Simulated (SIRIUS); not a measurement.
# In2Au (Fm-3m) in SIRIUS: equation of state, part 3 of 4

SIRIUS 7.12.0. The steps go on from the part before.

**5. Equation of state, PBEsol, 23.36 Å³/atom (volume scaled by 1.02)**

Contents of sirius.json:

```json
{
  "control": {
    "processing_unit": "cpu",
    "std_evp_solver_name": "lapack",
    "gen_evp_solver_name": "lapack",
    "verbosity": 2,
    "print_forces": false,
    "ortho_rf": true,
    "use_second_variation": true,
    "rmt_max": 3.0,
    "num_bands_to_print": 24,
    "save_wf": true
  },
  "parameters": {
    "electronic_structure_method": "full_potential_lapwlo",
    "xc_functionals": ["XC_GGA_X_PBE_SOL", "XC_GGA_C_PBE_SOL"],
    "core_relativity": "dirac",
    "valence_relativity": "iora",
    "num_fv_states": 48,
    "smearing": "fermi_dirac",
    "smearing_width": 0.0018374661,
    "pw_cutoff": 20,
    "gk_cutoff": 3.52,
    "lmax_apw": 11,
    "lmax_rho": 8,
    "lmax_pot": 8,
    "num_mag_dims": 0,
    "auto_rmt": 0,
    "ngridk": [7, 7, 7],
    "shiftk": [0, 0, 0],
    "num_dft_iter": 80,
    "energy_tol": 1e-07,
    "density_tol": 1e-05,
    "use_symmetry": true
  },
  "settings": {"tol_ne": 1e-10},
  "iterative_solver": {"type": "exact"},
  "mixer": {"type": "anderson", "beta": 0.5, "max_history": 8},
  "unit_cell": {
    "lattice_vectors": [[0.0, 6.1841862449, 6.1841862449], [6.1841862449, 0.0, 6.1841862449], [6.1841862449, 6.1841862449, 0.0]],
    "atom_types": ["Au", "In"],
    "atom_files": {"Au": "Au.json", "In": "In.json"},
    "atoms": {"Au": [[0.0, 0.0, 0.0]], "In": [[0.75, 0.75, 0.75], [0.25, 0.25, 0.25]]}
  }
}
```

Contents of Au.json:

```json
{
  "name": "gold",
  "symbol": "Au",
  "number": 79,
  "mass": 196.966569,
  "rmin": 1e-06,
  "rmt": 2.61,
  "nrmt": 800,
  "rinf": 13.44,
  "core": "1s2s2p3s3p3d4s4p4d",
  "valence": [
    {"basis": [{"enu": 0.03, "dme": 0, "n": 0, "auto": 0}, {"enu": 0.03, "dme": 1, "n": 0, "auto": 0}]},
    {"l": 0, "n": 1, "basis": [{"enu": 0.13, "dme": 0, "n": 0, "auto": 0}]},
    {"l": 1, "n": 2, "basis": [{"enu": 0.13, "dme": 0, "n": 0, "auto": 0}]},
    {"l": 2, "n": 3, "basis": [{"enu": 0.13, "dme": 0, "n": 0, "auto": 0}]},
    {"l": 3, "n": 4, "basis": [{"enu": 0.13, "dme": 0, "n": 0, "auto": 0}]},
    {"l": 4, "n": 5, "basis": [{"enu": 0.13, "dme": 0, "n": 0, "auto": 0}]}
  ],
  "lo": [
    {"l": 0, "basis": [{"enu": 0.13, "dme": 0, "n": 0, "auto": 0}, {"enu": 0.13, "dme": 1, "n": 0, "auto": 0}]},
    {
      "l": 0,
      "basis": [{"enu": -3.6244, "dme": 0, "n": 5, "auto": 1}, {"enu": -3.6244, "dme": 1, "n": 5, "auto": 1}]
    },
    {
      "l": 0,
      "basis": [{"enu": -3.6244, "dme": 1, "n": 5, "auto": 1}, {"enu": 0.13, "dme": 0, "n": 0, "auto": 0}]
    },
    {"l": 0, "basis": [{"enu": 0.13, "dme": 0, "n": 0, "auto": 0}, {"enu": 2.4788, "dme": 0, "n": 0, "auto": 0}]},
    {"l": 1, "basis": [{"enu": 0.13, "dme": 0, "n": 0, "auto": 0}, {"enu": 0.13, "dme": 1, "n": 0, "auto": 0}]},
    {
      "l": 1,
      "basis": [{"enu": -1.8479, "dme": 0, "n": 5, "auto": 1}, {"enu": -1.8479, "dme": 1, "n": 5, "auto": 1}]
    },
    {
      "l": 1,
      "basis": [{"enu": -1.8479, "dme": 1, "n": 5, "auto": 1}, {"enu": 0.13, "dme": 0, "n": 0, "auto": 0}]
    },
    {"l": 1, "basis": [{"enu": 0.13, "dme": 0, "n": 0, "auto": 0}, {"enu": 2.8311, "dme": 0, "n": 0, "auto": 0}]},
    {"l": 2, "basis": [{"enu": 0.13, "dme": 0, "n": 0, "auto": 0}, {"enu": 0.13, "dme": 1, "n": 0, "auto": 0}]},
    {"l": 2, "basis": [{"enu": 0.13, "dme": 1, "n": 0, "auto": 0}, {"enu": 0.13, "dme": 2, "n": 0, "auto": 0}]},
    {"l": 2, "basis": [{"enu": 0.13, "dme": 0, "n": 0, "auto": 0}, {"enu": 2.42, "dme": 0, "n": 0, "auto": 0}]},
    {"l": 3, "basis": [{"enu": 0.13, "dme": 0, "n": 0, "auto": 0}, {"enu": 0.13, "dme": 1, "n": 0, "auto": 0}]},
    {
      "l": 3,
      "basis": [{"enu": -2.6591, "dme": 0, "n": 4, "auto": 1}, {"enu": -2.6591, "dme": 1, "n": 4, "auto": 1}]
    },
    {
      "l": 3,
      "basis": [{"enu": -2.6591, "dme": 1, "n": 4, "auto": 1}, {"enu": 0.13, "dme": 0, "n": 0, "auto": 0}]
    },
    {"l": 3, "basis": [{"enu": 0.13, "dme": 0, "n": 0, "auto": 0}, {"enu": 3.5357, "dme": 0, "n": 0, "auto": 0}]},
    {"l": 4, "basis": [{"enu": 0.13, "dme": 0, "n": 0, "auto": 0}, {"enu": 0.13, "dme": 1, "n": 0, "auto": 0}]},
    {"l": 4, "basis": [{"enu": 0.13, "dme": 0, "n": 0, "auto": 0}, {"enu": 2.9485, "dme": 0, "n": 0, "auto": 0}]}
  ],
  "free_atom": [... radial grid and density of the free atom, the start of the SCF ...]
}
```

Contents of In.json:

```json
{
  "name": "indium",
  "symbol": "In",
  "number": 49,
  "mass": 114.818,
  "rmin": 1e-06,
  "rmt": 2.51,
  "nrmt": 800,
  "rinf": 19.56,
  "core": "1s2s2p3s3p3d",
  "valence": [
    {"basis": [{"enu": 0.03, "dme": 0, "n": 0, "auto": 0}, {"enu": 0.03, "dme": 1, "n": 0, "auto": 0}]},
    {"l": 0, "n": 1, "basis": [{"enu": 0.0742, "dme": 0, "n": 0, "auto": 0}]},
    {"l": 1, "n": 2, "basis": [{"enu": 0.13, "dme": 0, "n": 0, "auto": 0}]},
    {"l": 2, "n": 3, "basis": [{"enu": 0.13, "dme": 0, "n": 0, "auto": 0}]},
    {"l": 3, "n": 4, "basis": [{"enu": 0.13, "dme": 0, "n": 0, "auto": 0}]}
  ],
  "lo": [
    {
      "l": 0,
      "basis": [{"enu": 0.0742, "dme": 0, "n": 0, "auto": 0}, {"enu": 0.0742, "dme": 1, "n": 0, "auto": 0}]
    },
    {
      "l": 0,
      "basis": [{"enu": -4.1473, "dme": 0, "n": 4, "auto": 1}, {"enu": -4.1473, "dme": 1, "n": 4, "auto": 1}]
    },
    {
      "l": 0,
      "basis": [{"enu": -4.1473, "dme": 1, "n": 4, "auto": 1}, {"enu": 0.0742, "dme": 0, "n": 0, "auto": 0}]
    },
    {
      "l": 0,
      "basis": [{"enu": 0.0742, "dme": 0, "n": 0, "auto": 0}, {"enu": 2.6138, "dme": 0, "n": 0, "auto": 0}]
    },
    {"l": 1, "basis": [{"enu": 0.13, "dme": 0, "n": 0, "auto": 0}, {"enu": 0.13, "dme": 1, "n": 0, "auto": 0}]},
    {
      "l": 1,
      "basis": [{"enu": -2.6347, "dme": 0, "n": 4, "auto": 1}, {"enu": -2.6347, "dme": 1, "n": 4, "auto": 1}]
    },
    {
      "l": 1,
      "basis": [{"enu": -2.6347, "dme": 1, "n": 4, "auto": 1}, {"enu": 0.13, "dme": 0, "n": 0, "auto": 0}]
    },
    {"l": 1, "basis": [{"enu": 0.13, "dme": 0, "n": 0, "auto": 0}, {"enu": 3.0506, "dme": 0, "n": 0, "auto": 0}]},
    {"l": 2, "basis": [{"enu": 0.13, "dme": 0, "n": 0, "auto": 0}, {"enu": 0.13, "dme": 1, "n": 0, "auto": 0}]},
    {
      "l": 2,
      "basis": [{"enu": -0.4603, "dme": 0, "n": 4, "auto": 1}, {"enu": -0.4603, "dme": 1, "n": 4, "auto": 1}]
    },
    {
      "l": 2,
      "basis": [{"enu": -0.4603, "dme": 1, "n": 4, "auto": 1}, {"enu": 0.13, "dme": 0, "n": 0, "auto": 0}]
    },
    {"l": 2, "basis": [{"enu": 0.13, "dme": 0, "n": 0, "auto": 0}, {"enu": 3.4315, "dme": 0, "n": 0, "auto": 0}]},
    {"l": 3, "basis": [{"enu": 0.13, "dme": 0, "n": 0, "auto": 0}, {"enu": 0.13, "dme": 1, "n": 0, "auto": 0}]},
    {"l": 3, "basis": [{"enu": 0.13, "dme": 0, "n": 0, "auto": 0}, {"enu": 2.8919, "dme": 0, "n": 0, "auto": 0}]}
  ],
  "free_atom": [... radial grid and density of the free atom, the start of the SCF ...]
}
```

Contents of sirius_start.json:

```json
{
  "control": {
    "processing_unit": "cpu",
    "std_evp_solver_name": "lapack",
    "gen_evp_solver_name": "lapack",
    "verbosity": 1,
    "print_forces": false,
    "ortho_rf": true,
    "use_second_variation": true,
    "rmt_max": 3.0,
    "num_bands_to_print": 24,
    "save_wf": false
  },
  "parameters": {
    "electronic_structure_method": "full_potential_lapwlo",
    "xc_functionals": ["XC_LDA_X", "XC_LDA_C_PW"],
    "core_relativity": "dirac",
    "valence_relativity": "iora",
    "num_fv_states": 48,
    "smearing": "fermi_dirac",
    "smearing_width": 0.0055123983,
    "pw_cutoff": 20,
    "gk_cutoff": 2.82,
    "lmax_apw": 11,
    "lmax_rho": 8,
    "lmax_pot": 8,
    "num_mag_dims": 0,
    "auto_rmt": 0,
    "ngridk": [3, 3, 3],
    "shiftk": [0, 0, 0],
    "num_dft_iter": 30,
    "energy_tol": 0.01,
    "density_tol": 0.05,
    "use_symmetry": true
  },
  "settings": {"tol_ne": 1e-10},
  "iterative_solver": {"type": "exact"},
  "mixer": {"type": "anderson", "beta": 0.5, "max_history": 8},
  "unit_cell": {
    "lattice_vectors": [[0.0, 6.1841862449, 6.1841862449], [6.1841862449, 0.0, 6.1841862449], [6.1841862449, 6.1841862449, 0.0]],
    "atom_types": ["Au", "In"],
    "atom_files": {"Au": "Au.json", "In": "In.json"},
    "atoms": {"Au": [[0.0, 0.0, 0.0]], "In": [[0.75, 0.75, 0.75], [0.25, 0.25, 0.25]]}
  }
}
```

Command:

```
$ OMP_NUM_THREADS=1 sirius.scf --input=sirius_start.json --output=start.json
$ OMP_NUM_THREADS=1 sirius.scf --input=sirius.json --output=output.json --task=1
```

It took 77 s on 1 thread of AMD EPYC 9R45 (Zen 5), shared host; peak memory 0.64 GiB.

The run converged. Its results:

| Quantity | Value |
| --- | --- |
| Free energy | -838216.3434 eV |
| Band gap on the k mesh | none (metal or under the smearing width) |
| All electrons inside the program's atomic spheres | Au 77.88; In 47.17 (radii Au 2.61, In 2.51 bohr) |

**6. Equation of state, PBEsol, 23.82 Å³/atom (volume scaled by 1.04)**

sirius.json, as its differences from that of step 5:

```diff
@@ -39,3 +39,3 @@
   "unit_cell": {
-    "lattice_vectors": [[0.0, 6.1841862449, 6.1841862449], [6.1841862449, 0.0, 6.1841862449], [6.1841862449, 6.1841862449, 0.0]],
+    "lattice_vectors": [[0.0, 6.2243444236, 6.2243444236], [6.2243444236, 0.0, 6.2243444236], [6.2243444236, 6.2243444236, 0.0]],
     "atom_types": ["Au", "In"],
```

Contents of Au.json:

```json
{
  "name": "gold",
  "symbol": "Au",
  "number": 79,
  "mass": 196.966569,
  "rmin": 1e-06,
  "rmt": 2.61,
  "nrmt": 800,
  "rinf": 13.44,
  "core": "1s2s2p3s3p3d4s4p4d",
  "valence": [
    {"basis": [{"enu": 0.02, "dme": 0, "n": 0, "auto": 0}, {"enu": 0.02, "dme": 1, "n": 0, "auto": 0}]},
    {"l": 0, "n": 1, "basis": [{"enu": 0.12, "dme": 0, "n": 0, "auto": 0}]},
    {"l": 1, "n": 2, "basis": [{"enu": 0.12, "dme": 0, "n": 0, "auto": 0}]},
    {"l": 2, "n": 3, "basis": [{"enu": 0.12, "dme": 0, "n": 0, "auto": 0}]},
    {"l": 3, "n": 4, "basis": [{"enu": 0.12, "dme": 0, "n": 0, "auto": 0}]},
    {"l": 4, "n": 5, "basis": [{"enu": 0.12, "dme": 0, "n": 0, "auto": 0}]}
  ],
  "lo": [
    {"l": 0, "basis": [{"enu": 0.12, "dme": 0, "n": 0, "auto": 0}, {"enu": 0.12, "dme": 1, "n": 0, "auto": 0}]},
    {
      "l": 0,
      "basis": [{"enu": -3.6344, "dme": 0, "n": 5, "auto": 1}, {"enu": -3.6344, "dme": 1, "n": 5, "auto": 1}]
    },
    {
      "l": 0,
      "basis": [{"enu": -3.6344, "dme": 1, "n": 5, "auto": 1}, {"enu": 0.12, "dme": 0, "n": 0, "auto": 0}]
    },
    {"l": 0, "basis": [{"enu": 0.12, "dme": 0, "n": 0, "auto": 0}, {"enu": 2.4688, "dme": 0, "n": 0, "auto": 0}]},
    {"l": 1, "basis": [{"enu": 0.12, "dme": 0, "n": 0, "auto": 0}, {"enu": 0.12, "dme": 1, "n": 0, "auto": 0}]},
    {
      "l": 1,
      "basis": [{"enu": -1.8579, "dme": 0, "n": 5, "auto": 1}, {"enu": -1.8579, "dme": 1, "n": 5, "auto": 1}]
    },
    {
      "l": 1,
      "basis": [{"enu": -1.8579, "dme": 1, "n": 5, "auto": 1}, {"enu": 0.12, "dme": 0, "n": 0, "auto": 0}]
    },
    {"l": 1, "basis": [{"enu": 0.12, "dme": 0, "n": 0, "auto": 0}, {"enu": 2.8211, "dme": 0, "n": 0, "auto": 0}]},
    {"l": 2, "basis": [{"enu": 0.12, "dme": 0, "n": 0, "auto": 0}, {"enu": 0.12, "dme": 1, "n": 0, "auto": 0}]},
    {"l": 2, "basis": [{"enu": 0.12, "dme": 1, "n": 0, "auto": 0}, {"enu": 0.12, "dme": 2, "n": 0, "auto": 0}]},
    {"l": 2, "basis": [{"enu": 0.12, "dme": 0, "n": 0, "auto": 0}, {"enu": 2.41, "dme": 0, "n": 0, "auto": 0}]},
    {"l": 3, "basis": [{"enu": 0.12, "dme": 0, "n": 0, "auto": 0}, {"enu": 0.12, "dme": 1, "n": 0, "auto": 0}]},
    {
      "l": 3,
      "basis": [{"enu": -2.6691, "dme": 0, "n": 4, "auto": 1}, {"enu": -2.6691, "dme": 1, "n": 4, "auto": 1}]
    },
    {
      "l": 3,
      "basis": [{"enu": -2.6691, "dme": 1, "n": 4, "auto": 1}, {"enu": 0.12, "dme": 0, "n": 0, "auto": 0}]
    },
    {"l": 3, "basis": [{"enu": 0.12, "dme": 0, "n": 0, "auto": 0}, {"enu": 3.5257, "dme": 0, "n": 0, "auto": 0}]},
    {"l": 4, "basis": [{"enu": 0.12, "dme": 0, "n": 0, "auto": 0}, {"enu": 0.12, "dme": 1, "n": 0, "auto": 0}]},
    {"l": 4, "basis": [{"enu": 0.12, "dme": 0, "n": 0, "auto": 0}, {"enu": 2.9385, "dme": 0, "n": 0, "auto": 0}]}
  ],
  "free_atom": [... radial grid and density of the free atom, the start of the SCF ...]
}
```

Contents of In.json:

```json
{
  "name": "indium",
  "symbol": "In",
  "number": 49,
  "mass": 114.818,
  "rmin": 1e-06,
  "rmt": 2.51,
  "nrmt": 800,
  "rinf": 19.56,
  "core": "1s2s2p3s3p3d",
  "valence": [
    {"basis": [{"enu": 0.02, "dme": 0, "n": 0, "auto": 0}, {"enu": 0.02, "dme": 1, "n": 0, "auto": 0}]},
    {"l": 0, "n": 1, "basis": [{"enu": 0.0641, "dme": 0, "n": 0, "auto": 0}]},
    {"l": 1, "n": 2, "basis": [{"enu": 0.12, "dme": 0, "n": 0, "auto": 0}]},
    {"l": 2, "n": 3, "basis": [{"enu": 0.12, "dme": 0, "n": 0, "auto": 0}]},
    {"l": 3, "n": 4, "basis": [{"enu": 0.12, "dme": 0, "n": 0, "auto": 0}]}
  ],
  "lo": [
    {
      "l": 0,
      "basis": [{"enu": 0.0641, "dme": 0, "n": 0, "auto": 0}, {"enu": 0.0641, "dme": 1, "n": 0, "auto": 0}]
    },
    {
      "l": 0,
      "basis": [{"enu": -4.1573, "dme": 0, "n": 4, "auto": 1}, {"enu": -4.1573, "dme": 1, "n": 4, "auto": 1}]
    },
    {
      "l": 0,
      "basis": [{"enu": -4.1573, "dme": 1, "n": 4, "auto": 1}, {"enu": 0.0641, "dme": 0, "n": 0, "auto": 0}]
    },
    {
      "l": 0,
      "basis": [{"enu": 0.0641, "dme": 0, "n": 0, "auto": 0}, {"enu": 2.6038, "dme": 0, "n": 0, "auto": 0}]
    },
    {"l": 1, "basis": [{"enu": 0.12, "dme": 0, "n": 0, "auto": 0}, {"enu": 0.12, "dme": 1, "n": 0, "auto": 0}]},
    {
      "l": 1,
      "basis": [{"enu": -2.6447, "dme": 0, "n": 4, "auto": 1}, {"enu": -2.6447, "dme": 1, "n": 4, "auto": 1}]
    },
    {
      "l": 1,
      "basis": [{"enu": -2.6447, "dme": 1, "n": 4, "auto": 1}, {"enu": 0.12, "dme": 0, "n": 0, "auto": 0}]
    },
    {"l": 1, "basis": [{"enu": 0.12, "dme": 0, "n": 0, "auto": 0}, {"enu": 3.0406, "dme": 0, "n": 0, "auto": 0}]},
    {"l": 2, "basis": [{"enu": 0.12, "dme": 0, "n": 0, "auto": 0}, {"enu": 0.12, "dme": 1, "n": 0, "auto": 0}]},
    {
      "l": 2,
      "basis": [{"enu": -0.4703, "dme": 0, "n": 4, "auto": 1}, {"enu": -0.4703, "dme": 1, "n": 4, "auto": 1}]
    },
    {
      "l": 2,
      "basis": [{"enu": -0.4703, "dme": 1, "n": 4, "auto": 1}, {"enu": 0.12, "dme": 0, "n": 0, "auto": 0}]
    },
    {"l": 2, "basis": [{"enu": 0.12, "dme": 0, "n": 0, "auto": 0}, {"enu": 3.4215, "dme": 0, "n": 0, "auto": 0}]},
    {"l": 3, "basis": [{"enu": 0.12, "dme": 0, "n": 0, "auto": 0}, {"enu": 0.12, "dme": 1, "n": 0, "auto": 0}]},
    {"l": 3, "basis": [{"enu": 0.12, "dme": 0, "n": 0, "auto": 0}, {"enu": 2.8819, "dme": 0, "n": 0, "auto": 0}]}
  ],
  "free_atom": [... radial grid and density of the free atom, the start of the SCF ...]
}
```

sirius_start.json, as its differences from that of step 5:

```diff
@@ -39,3 +39,3 @@
   "unit_cell": {
-    "lattice_vectors": [[0.0, 6.1841862449, 6.1841862449], [6.1841862449, 0.0, 6.1841862449], [6.1841862449, 6.1841862449, 0.0]],
+    "lattice_vectors": [[0.0, 6.2243444236, 6.2243444236], [6.2243444236, 0.0, 6.2243444236], [6.2243444236, 6.2243444236, 0.0]],
     "atom_types": ["Au", "In"],
```

Potentials or basis: all-electron FP-LAPW, apw+lo standard.

Command:

```
$ OMP_NUM_THREADS=1 sirius.scf --input=sirius_start.json --output=start.json
$ OMP_NUM_THREADS=1 sirius.scf --input=sirius.json --output=output.json --task=1
```

Run time: 78 s. Hardware: 1 thread of AMD EPYC 9R45 (Zen 5), shared host; peak memory 0.65 GiB.

It converged, with:

- Free energy: -838216.3398 eV
- Band gap on the k mesh: none (metal or under the smearing width)
- All electrons inside the program's atomic spheres: Au 77.86; In 47.16 (radii Au 2.61, In 2.51 bohr)

(Part 3 of 4 ends here.)
